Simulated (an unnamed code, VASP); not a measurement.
# SnSe in two plane-wave programs

Wanted: the spread between two codes on one cell, functional and k mesh. The cell is taken from a series of runs on this material, whose earlier steps may have relaxed, scaled, displaced or heated it; both programs get it as it stands.

Calculated with the unnamed code; plane waves, with VASP 6.6.1 beside it; r2SCAN.

## (1) The starting structure

Symmetry: Pnma, No. 62, orthorhombic system. Conventional cell: a = 11.420 Å, b = 4.190 Å, c = 4.460 Å, α = 90.00°, β = 90.00°, γ = 90.00°. Sn has 5 Se at 2.69 to 3.32 Å nearest. Nearest to Se lie 5 Sn at 2.69 to 3.32 Å. Farther neighbours and most contacts between anions are not listed.

## (2) VASP: single point, r2SCAN

With cell and atoms fixed, the geometry can't cause a difference; cores, projectors, grids and the points listed under the comparison can.

Lines of VASP's logs that name or quote its potential files are left out.

Contents of INCAR:

```
SYSTEM = SnSe
PREC = Accurate
ENCUT = 440
EDIFF = 1E-06
NELM = 120
ISMEAR = 0
SIGMA = 0.01
LREAL = .FALSE.
ALGO = Normal
METAGGA = R2SCAN
LASPH = .TRUE.
NBANDS = 49
LORBIT = 11
LWAVE = .FALSE.
LCHARG = .FALSE.
ISIF = 2
GGA_COMPAT = .FALSE.
EFERMI = MIDGAP
LMIXTAU = .TRUE.
KPAR = 2
```

Contents of POSCAR:

```
SnSe
1.0
   11.4200000000      0.0000000000      0.0000000000
    0.0000000000      4.1900000000      0.0000000000
    0.0000000000      0.0000000000      4.4600000000
Sn Se
4 4
Direct
    0.8770000000      0.7500000000      0.9090000000
    0.6230000000      0.2500000000      0.4090000000
    0.3770000000      0.7500000000      0.5910000000
    0.1230000000      0.2500000000      0.0910000000
    0.6430000000      0.7500000000      0.9840000000
    0.8570000000      0.2500000000      0.4840000000
    0.1430000000      0.7500000000      0.5160000000
    0.3570000000      0.2500000000      0.0160000000
```

Contents of KPOINTS:

```
Automatic mesh
0
Gamma
2 5 5
0 0 0
```

PAW data sets: Sn_d and Se (PBE family, release 64).

The run is started by

```sh
> mpirun -np 2 vasp_std
```

Numbers of over 12 decimals in the logs are rounded to 6 here.

What it wrote:

```text
[banner, memory and clock lines left out]
running    2 mpi-ranks, on    1 nodes
 distrk:  each k-point on    1 cores,    2 groups
 distr:  one band on    1 cores,    1 groups

 POSCAR found type information on POSCAR SnSe
 POSCAR found :  2 types and       8 ions
|                                                                             |
|               ----> ADVICE to this user running VASP <----                  |
|                                                                             |
|     You enforced a specific xc type in the INCAR file but a different       |
|     [... a line on the potential file left out ...]
|     I HOPE YOU KNOW WHAT YOU ARE DOING!                                     |
|                                                                             |

 LDA part: xc-table for (None), standard interpolation
 POSCAR, INCAR and KPOINTS ok, starting setup
 FFT: planning ... GRIDC
 FFT: planning ... GRID_SOFT
 FFT: planning ... GRID
 WAVECAR not read
 entering main loop
       N       E                     dE             d eps       ncg     rms          rms(c)
DAV:   1     0.712251474346E+03    0.71225E+03   -0.34470E+04  1876   0.196E+03
DAV:   2    -0.264374448418E+02   -0.73869E+03   -0.71686E+03  1772   0.570E+02
DAV:   3    -0.163810610113E+03   -0.13737E+03   -0.13120E+03  2134   0.201E+02
DAV:   4    -0.172851487232E+03   -0.90409E+01   -0.88713E+01  2088   0.530E+01
DAV:   5    -0.173165097827E+03   -0.31361E+00   -0.31296E+00  2157   0.104E+01    0.774E+00
DAV:   6    -0.167866460285E+03    0.52986E+01   -0.37888E+00  2485   0.174E+01    0.528E+00
DAV:   7    -0.159044205582E+03    0.88223E+01   -0.18364E+00  1803   0.644E+00    0.183E+00
DAV:   8    -0.159874374276E+03   -0.83017E+00   -0.12676E+00  1833   0.663E+00    0.801E-01
DAV:   9    -0.158393386787E+03    0.14810E+01   -0.33731E-01  1869   0.387E+00    0.548E-01
DAV:  10    -0.159536957130E+03   -0.11436E+01   -0.54355E-01  1832   0.349E+00    0.258E-01
DAV:  11    -0.159613793075E+03   -0.76836E-01   -0.28534E-01  1833   0.287E+00    0.451E-01
DAV:  12    -0.159509449538E+03    0.10434E+00   -0.35562E-02  2037   0.102E+00    0.331E-01
DAV:  13    -0.159666062588E+03   -0.15661E+00   -0.70028E-02  1871   0.151E+00    0.107E-01
DAV:  14    -0.159693900082E+03   -0.27837E-01   -0.19780E-02  2001   0.840E-01    0.121E-01
DAV:  15    -0.159701705677E+03   -0.78056E-02   -0.63664E-03  1869   0.467E-01    0.823E-02
DAV:  16    -0.159700786360E+03    0.91932E-03   -0.58747E-04  2157   0.113E-01    0.692E-02
DAV:  17    -0.159700218853E+03    0.56751E-03   -0.40740E-04  1871   0.113E-01    0.553E-02
DAV:  18    -0.159701845496E+03   -0.16266E-02   -0.84652E-04  1879   0.175E-01    0.956E-03
DAV:  19    -0.159702058305E+03   -0.21281E-03   -0.54982E-04  1811   0.138E-01    0.153E-02
DAV:  20    -0.159702171160E+03   -0.11286E-03   -0.59724E-05  1906   0.455E-02    0.732E-03
DAV:  21    -0.159702171961E+03   -0.80029E-06   -0.17687E-06  1514   0.687E-03
   1 F= -.15970217E+03 E0= -.15970217E+03  d E =0.000000E+00
```

From OUTCAR (step 2):

```text
ion  position               nearest neighbor table
   1  0.877  0.750  0.909-   5 2.69   6 2.83   6 2.83   4 3.60   4 3.60
   2  0.623  0.250  0.409-   6 2.69   5 2.83   5 2.83   3 3.60   3 3.60
   3  0.377  0.750  0.591-   7 2.69   8 2.83   8 2.83   2 3.60   2 3.60
   4  0.123  0.250  0.091-   8 2.69   7 2.83   7 2.83   1 3.60   1 3.60
   5  0.643  0.750  0.984-   1 2.69   2 2.83   2 2.83
   6  0.857  0.250  0.484-   2 2.69   1 2.83   1 2.83
   7  0.143  0.750  0.516-   3 2.69   4 2.83   4 2.83
   8  0.357  0.250  0.016-   4 2.69   3 2.83   3 2.83

  LATTYP: Found a simple orthorhombic cell.
 ALAT       =     4.1900000000
 B/A-ratio  =     1.0644391408
 C/A-ratio  =     2.7255369928

 Subroutine GETGRP returns: Found  8 space group operations
 (whereof  2 operations were pure point group operations)

The static configuration has the point symmetry S_2 .
 The point group associated with its full space group is D_2h.

 Found     18 irreducible k-points:

   k-points           NKPTS =     18   k-points in BZ     NKDIM =     18   number of bands    NBANDS=     49

   dimension x,y,z NGX =    80 NGY =   30 NGZ =   32
   dimension x,y,z NGXF=   160 NGYF=   60 NGZF=   64

   ENCUT  =  440.0 eV  32.34 Ry    5.69 a.u.  19.53  7.17  7.63*2*pi/ulx,y,z

   NELECT =      80.0000    total number of electrons

 k-points in reciprocal lattice and weights: Automatic mesh
   0.00000000  0.00000000  0.00000000       0.020
   0.50000000  0.00000000  0.00000000       0.020
   0.00000000  0.20000000  0.00000000       0.040
   0.50000000  0.20000000  0.00000000       0.040
   0.00000000  0.40000000  0.00000000       0.040
   0.50000000  0.40000000  0.00000000       0.040
   0.00000000  0.00000000  0.20000000       0.040
   0.50000000  0.00000000  0.20000000       0.040
   0.00000000  0.20000000  0.20000000       0.080
[...]
0.00000000  0.40000000  0.40000000       0.080
   0.50000000  0.40000000  0.40000000       0.080

 average (electrostatic) potential at core
       1-107.1246       2-107.1246       3-107.1246       4-107.1246       5 -57.0573
       6 -57.0573       7 -57.0573       8 -57.0573

 E-fermi :   5.7811

 k-point     1 :       0.0000    0.0000    0.0000
  band No.  band energies     occupation
    ...
     36       3.3435      2.00000
     37       3.6133      2.00000
     38       4.0829      2.00000
     39       4.4813      2.00000
     40       4.7195      2.00000
     41       6.3352      0.00000
     42       8.5970      0.00000
     43       8.6913      0.00000
     44       8.7055      0.00000
     45       8.9324      0.00000
    ...

 k-point     2 :       0.5000    0.0000    0.0000
  band No.  band energies     occupation
    ...
     36       3.0878      2.00000
     37       3.3308      2.00000
     38       3.3308      2.00000
     39       4.6335      2.00000
     40       4.6335      2.00000
     41       8.2637      0.00000
     42       8.2637      0.00000
     43       8.4303      0.00000
     44       8.4303      0.00000
     45       9.2703      0.00000
    ...

 k-point     3 :       0.0000    0.2000    0.0000
  band No.  band energies     occupation
    ...
     36       3.4541      2.00000
     37       3.7046      2.00000
     38       4.4760      2.00000
     39       4.5385      2.00000
     40       4.7738      2.00000
     41       6.6442      0.00000
     42       7.0784      0.00000
     43       8.1708      0.00000
     44       8.3561      0.00000
     45       8.4807      0.00000
    ...

  Total        4.0937796      0.5729916      0.7450593      0.0000000      0.0000000      0.0000000
  in kB       30.7340688      4.3017371      5.5935362      0.0000000      0.0000000      0.0000000
  external PRESSURE =      13.5431140 kB  Pullay stress =       0.0000000 kB

  energy-cutoff  :      440.00
  volume of cell :      213.41
      direct lattice vectors                 reciprocal lattice vectors
    11.420000000  0.000000000  0.000000000     0.087565674  0.000000000  0.000000000
     0.000000000  4.190000000  0.000000000     0.000000000  0.238663484  0.000000000
     0.000000000  0.000000000  4.460000000     0.000000000  0.000000000  0.224215247

 POSITION                                       TOTAL-FORCE (eV/Angst)
 -----------------------------------------------------------------------------------
     10.01534      3.14250      4.05414         0.138747     -0.000000     -0.148897
      7.11466      1.04750      1.82414        -0.138747      0.000000     -0.148897
      4.30534      3.14250      2.63586         0.138747     -0.000000      0.148897
      1.40466      1.04750      0.40586        -0.138747      0.000000      0.148897
      7.34306      3.14250      4.38864        -0.052653     -0.000000      0.176939
      9.78694      1.04750      2.15864         0.052653     -0.000000      0.176939
      1.63306      3.14250      2.30136        -0.052653     -0.000000     -0.176939
      4.07694      1.04750      0.07136         0.052653     -0.000000     -0.176939
 -----------------------------------------------------------------------------------
    total drift:                               -0.000000      0.000000     -0.000000

  FREE ENERGIE OF THE ION-ELECTRON SYSTEM (eV)
  ---------------------------------------------------
  free  energy   TOTEN  =      -159.7021719607 eV

  energy  without entropy=     -159.7021719607  energy(sigma->0) =     -159.70217196

 total charge
# of ion       s       p       d       tot
------------------------------------------
    1        1.324   0.771   9.994  12.088
    2        1.324   0.771   9.994  12.088
    3        1.324   0.771   9.994  12.088
    4        1.324   0.771   9.994  12.088
    5        1.468   2.385   0.026   3.879
    6        1.468   2.385   0.026   3.879
    7        1.468   2.385   0.026   3.879
    8        1.468   2.385   0.026   3.879
--------------------------------------------------
tot         11.165  12.625  40.078  63.868

[... 3 further parts left out ...]
```

The run ends at a pressure of 1.35 GPa, with forces up to 0.20 eV/Å.

## (3) the unnamed code: single point, r2SCAN

The unnamed code runs on its default PAW (the set named soft_2) files.

The same cell, functional and mesh now go to the unnamed code, which takes its cutoff from its data sets.

Contents of input.yaml:

```yaml
crystal:
  lattice:
    - [11.42, 0.0, 0.0]
    - [0.0, 4.19, 0.0]
    - [0.0, 0.0, 4.46]
  atoms:
    - { symbol: Sn, position: [0.877, 0.75, 0.909] }
    - { symbol: Sn, position: [0.623, 0.25, 0.409] }
    - { symbol: Sn, position: [0.377, 0.75, 0.591] }
    - { symbol: Sn, position: [0.123, 0.25, 0.091] }
    - { symbol: Se, position: [0.643, 0.75, 0.984] }
    - { symbol: Se, position: [0.857, 0.25, 0.484] }
    - { symbol: Se, position: [0.143, 0.75, 0.516] }
    - { symbol: Se, position: [0.357, 0.25, 0.016] }
kpoints:
  mp_grid: { grid: [2, 5, 5] }
scf:
  occupations: { method: fixed }
hamiltonian:
  xc: r2scan
  pseudopotentials: { kind: paw }
output:
  optics:
    e_range: [0, 20]
    de: 0.05
    sigma: 0.1
    nscf_kmesh: { grid: [4, 6, 6] }
    bands: { spectra_wanted_up_to: 20 }
```

The run is started by

```sh
> dft run input.yaml --threads 4 --pin off --max-ram 8192MiB --backend cpu --events-out ev --progress --plain --runs-dir out
```

What it wrote:

```text
Engine: dft, aarch64-unknown-linux-gnu
Pseudopotentials: kind: paw
Pseudopotential: Sn, paw, valence charge 14, recommended cutoff 500 eV (meta_gga), Sn.paw
Pseudopotential: Se, paw, valence charge 16, recommended cutoff 500 eV (meta_gga), Se.paw
Functional definition: r2SCAN
  parameter k0 = 0.174
  parameter k1 = 0.065
  parameter a1 = 4.9479
  exchange = r2scan_x(k0 = k0, k1 = k1, a1 = a1)
  correlation = r2scan_c
Crystal: 8 atoms, lattice volume = 213.410 Å³
Basis set: ecut = 500 eV, 5395 PW (Γ), exchange–correlation on 360×128×144 points (64 copies of the dense FFT grid, shifted against one another)
Bands: 72, of which v1, the nominal top of the filled ones, is band 60 counted from 1 (59 counted from 0)
Symmetry: 8 space group operations
Space group: Pnma (ITA 62), of the structure as read, at distance tolerance 6.0e-5 Å
k-points: 18 of 50
Non-local potential: Sn, projectors of the file, l = 0: 2, l = 1: 2, l = 2: 2, l = 3: 2
Non-local potential: Se, projectors of the file, l = 0: 2, l = 1: 2, l = 2: 3, l = 3: 1
PAW form: soft (Blöchl's): semilocal exchange-correlation on the pseudo side does not see the compensation charge
PAW frozen core: Sn, regenerated for the run's functional (the file was generated under x = pbe(κ = 0.804, μ = 0.219515), c = pbe(β = 0.066725))
PAW frozen core: Se, regenerated for the run's functional (the file was generated under x = pbe(κ = 0.804, μ = 0.219515), c = pbe(β = 0.066725))
PAW one-centre angular grid: Sn, 590 points (default); XC on 249 of its mesh's 2787 points in the sphere
PAW one-centre angular grid: Se, 590 points (default); XC on 160 Gauss nodes
Initial density: superposition of atomic densities (neutral atoms: chi_scale 0, normalization atom), corrected by the library's trained network
Initial wavefunctions: pseudopotential atomic-orbital guess
Functional: x = r2scan, c = r2scan; τ floored in thin density (d = 2e-4 eV/Å³)
SCF iter   1: F=—  HF=-46070.528685 eV  |F-HF|=—  |Δ(HF+E_count)|=         —  Δρ=5.28e-3  dr2=6.80e-2  dr2_τ=1.53e-2  ethr=1.77e-3  ⟨swp⟩=4.8  Hψ=4056  notcnv=0  defer=168
preconditioner: auto → Resta (q_TF=auto, 2.479 Å⁻¹)  ε∞=2.7  [insulator: Δε(μ)=1.126 eV  Ē_g=17.531 eV  n_scr=56 (ndim 8)  ℏωp=22.7 eV  f_vac=0.001  ε∞_Penn≈2.7]
SCF iter   2: F=—  HF=-46070.568728 eV  |F-HF|=—  |Δ(HF+E_count)|=   4.00e-2  Δρ=2.50e-3  dr2=1.33e-2  dr2_τ=4.01e-4  ethr=5.66e-5  ⟨swp⟩=3.0  Hψ=2620  notcnv=0  defer=179
SCF iter   3: F=—  HF=-46070.570278 eV  |F-HF|=—  |Δ(HF+E_count)|=   1.55e-3  Δρ=8.58e-4  dr2=1.20e-3  dr2_τ=2.89e-5  ethr=1.11e-5  ⟨swp⟩=2.1  Hψ=1560  notcnv=0  defer=179
SCF iter   4: F=—  HF=-46070.570756 eV  |F-HF|=—  |Δ(HF+E_count)|=   4.78e-4  Δρ=2.09e-4  dr2=7.30e-5  dr2_τ=2.08e-6  ethr=1.00e-6  ⟨swp⟩=2.1  Hψ=1762  notcnv=0  defer=180
SCF iter   5: F=—  HF=-46070.570798 eV  |F-HF|=—  |Δ(HF+E_count)|=   4.20e-5  Δρ=5.47e-5  dr2=7.84e-6  dr2_τ=3.17e-7  ethr=6.09e-8  ⟨swp⟩=2.5  Hψ=1983  notcnv=0  defer=112
SCF iter   6: F=—  HF=-46070.570832 eV  |F-HF|=—  |Δ(HF+E_count)|=   3.34e-5  Δρ=1.65e-5  dr2=4.80e-7  dr2_τ=1.98e-8  ethr=6.53e-9  ⟨swp⟩=2.0  Hψ=1918  notcnv=0  defer=98
SCF iter   7: F=—  HF=-46070.570832 eV  |F-HF|=—  |Δ(HF+E_count)|=   6.11e-7  Δρ=3.38e-6  dr2=2.12e-8  dr2_τ=8.11e-10  ethr=4.00e-10  ⟨swp⟩=2.0  Hψ=2278  notcnv=0  defer=98
SCF iter   8: F=—  HF=-46070.570832 eV  |F-HF|=—  |Δ(HF+E_count)|=   2.48e-8  Δρ=1.12e-6  dr2=2.58e-9  dr2_τ=1.29e-10  ethr=1.77e-11  ⟨swp⟩=2.0  Hψ=1918  notcnv=0  defer=98
SCF iter   9: F=—  HF=-46070.570832 eV  |F-HF|=—  |Δ(HF+E_count)|=   1.52e-9  Δρ=3.09e-7  dr2=1.95e-10  dr2_τ=1.15e-11  ethr=2.15e-12  ⟨swp⟩=2.0  Hψ=1918  notcnv=0  defer=98
SCF iter  10: F=—  HF=-46070.570832 eV  |F-HF|=—  |Δ(HF+E_count)|=  1.09e-10  Δρ=6.43e-8  dr2=1.23e-11  dr2_τ=5.09e-13  ethr=1.00e-12  ⟨swp⟩=2.1  Hψ=1494  notcnv=0  defer=98
SCF iter  11: F=-46070.570832 eV  HF=-46070.570832 eV  |F-HF|=7.28e-12  |Δ(HF+E_count)|=    0.00e0  Δρ=1.97e-8  dr2=7.23e-13  dr2_τ=2.01e-14  ethr=1.00e-12  ⟨swp⟩=10.1  Hψ=5108  notcnv=0
SCF 1 converged in 11 iterations: F = -46070.570832 eV  dr2 = 7.23e-13
  greatest PAW one-centre occupation: 1.000 electrons in one spin orbital (limit 2), on the Se atom at site 7 (counted from 0), in its partial waves of l = 2
NSCF: frozen V_eff on 48 k-points
output.optics: what the bands over the 167 summed would add to eps1, eps2 and the energy-loss function is held between a lower and an upper bound (7 Lanczos steps). eps1, eps2 and their loss function (loss_summed_bands) are given on every row as the summed bands alone make them. Along an axis, on a row where the two bounds hold the loss function to about 1 % of the greater of itself and 0.5 % of |1/eps|, its cell (loss_completed) is given, with the completed eps1 and eps2 that it is formed of (a cell that is left empty reads nan in the table and null in the record). The two bounds hold it so along every axis on all 401 rows up to 20.000 eV. [rest of the remark cut]
SCF converged after 11 iterations
Free energy (F): -46070.570832 eV
Harris-Foulkes:  -46070.570832 eV  (|F-HF|=7.28e-12)
Internal energy: -46070.570832 eV  (E = F + TS)
E sigma→0 (E₀):  -46070.570832 eV
Fermi energy:    8.793332 eV
--- Per-component energies (eV) ---
  E_band       = -1967.218434
  E_kinetic    = 1217.407629
  E_local      = -13285.721659  (includes V_loc(G=0)·N_el)
  E_nonlocal   = -2514.495984
  E_hartree    = 7010.602438
  E_xc         = -1896.459179
  E_vxc        = -844.524480  (∫ρ·V_xc dr)
  E_paw        = -24324.624623  (= ΣΔE_a)
  E_vpaw       = -607.776637  (= ΣTr[D̂ρ^β])
  E_aug_tail   = -0.000846  (compensation charges beyond the density's cutoff)
  E_vtau       = 46.688689  (kinetic-family band-sum trace: ∫τ·v_τ [+ j·A + Jᵃ·Aᵃ] dr)
  E_ewald      = -12273.160808
  E_core_change = -4.117802  (= ΣΔE_core)
  E_smearing   = -0.000000  (= −TS)
  E_closure    = -0.000000  (closes the sum)
  Σ components = -46070.570832   (vs F -46070.570832, Δ=0.00e0)
--- Band table (eV; the first three rows and the last of 18) ---
  k-point 0: bands = [... 56 lower, 7.1844, 7.6451, 8.0448, 8.2834, 9.9076, 12.1749, 12.2675, 12.2783, ... 8 higher]
  k-point 1: bands = [... 56 lower, 7.4104, 7.7094, 8.2509, 8.3375, 10.1031, 10.9835, 11.5184, 11.7054, ... 8 higher]
  k-point 2: bands = [... 56 lower, 7.7408, 8.2392, 8.7471, 8.7933, 10.1245, 10.2687, 10.5597, 10.9637, ... 8 higher]
  k-point 17: bands = [... 56 lower, 7.0451, 7.0451, 7.4447, 7.4447, 11.6809, 11.6809, 12.1939, 12.1939, ... 8 higher]
```

Elapsed: 10 min, on 4 threads of Arm Neoverse V1, shared host; peak memory 4.8 GiB.

## (4) Comparison

Known differences besides the potentials themselves: VASP keeps PBE cores, the unnamed code makes them for the functional; fixed occupations in the unnamed code, narrow Gaussian smearing in VASP; the data sets hold 120 valence electrons in the unnamed code (on its default PAW (the set named soft_2) files) and 80 in VASP; the cutoff is 500 eV in the unnamed code and 440 eV in VASP. Total energies have different zeros and are not compared.

The two programs side by side:

```
              quantity  unnamed  VASP  difference
gap on the k mesh (eV)   1.114  1.108      +0.006
```

A gap on the mesh is an upper bound, since the band edges may lie between its points.

## (5) Results

```json
{
  "difference in gap on the k mesh (single point, r2SCAN)": "0.0060 eV"
}
```

What this shows: The difference in gap on the k mesh is 0.0060 eV (single point, r2SCAN), within the 0.08 eV picked in this series as the mark of a large difference. The data sets hold unlike numbers of valence electrons (120 in the unnamed code and 80 in VASP), so part of the differences may come from the potentials. How closely two codes agree says nothing of how well the functional describes the real material.

[Lines on the potential files, build, host, timing and source positions are cut from VASP's logs without a mark.]

[Logs are printed without paths, hosts, clocks, repeated set-up lines and the standing remarks that a program may print on its own settings, such as how far it seeks lower states.]

[Hosts, paths, dates, database ids (printed as entryN), source tags and the programs' standing remarks are cut or masked in the printed files.]

[VASP runs that did not converge can be left out without a line of their own.]
